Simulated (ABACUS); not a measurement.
SiC (Moissanite 3C):

```
Si C
1.0
     3.08157    0.00000    0.00000
     1.54079    2.66872    0.00000
     1.54079    0.88957    2.51609
Si C
1 1
Direct
  0.00000 0.00000 0.00000
  0.75000 0.75000 0.75000
```

Base run:

* Program: ABACUS 3.10.1
* Functional: SOGGA
* Potentials or basis: PseudoDojo NC SR 0.4 PBEsol stringent
* Cutoff: 1116 eV
* Density cutoff: 4463 eV
* Basis: plane waves
* k mesh: 8 × 8 × 8
* Occupations: fermi-dirac, width 0.05 eV
* Spin: no spin polarisation

Its results: band gap on the k mesh 1.14 eV, indirect (least direct gap 4.38 eV); pressure -1.6 GPa.

Question: The run is repeated on the same cell with these changes: functional from SOGGA to BP86; potentials or basis from PseudoDojo NC SR 0.4 PBEsol stringent to SPMS ONCV 1.0 PBE. What comes out?

Answer: Band gap on the k mesh 1.46 eV, indirect (least direct gap 4.63 eV); pressure 4.9 GPa.

Caveats: the potentials were made for another functional, which shifts forces and pressure.

A k mesh can miss the band edges.

Not every run made on this cell is shown here.

Wall time of the runs with 2 atoms in the input: SOGGA band structure, 4.9 s on 4 MPI ranks of AMD EPYC 7R13 (Zen 3); BP86 band structure, 5.2 s on 4 MPI ranks of Intel Xeon Platinum 8259CL (Skylake/Cascade Lake). The times give a sense of scale, and aren't a controlled comparison. The hosts were shared with other jobs.
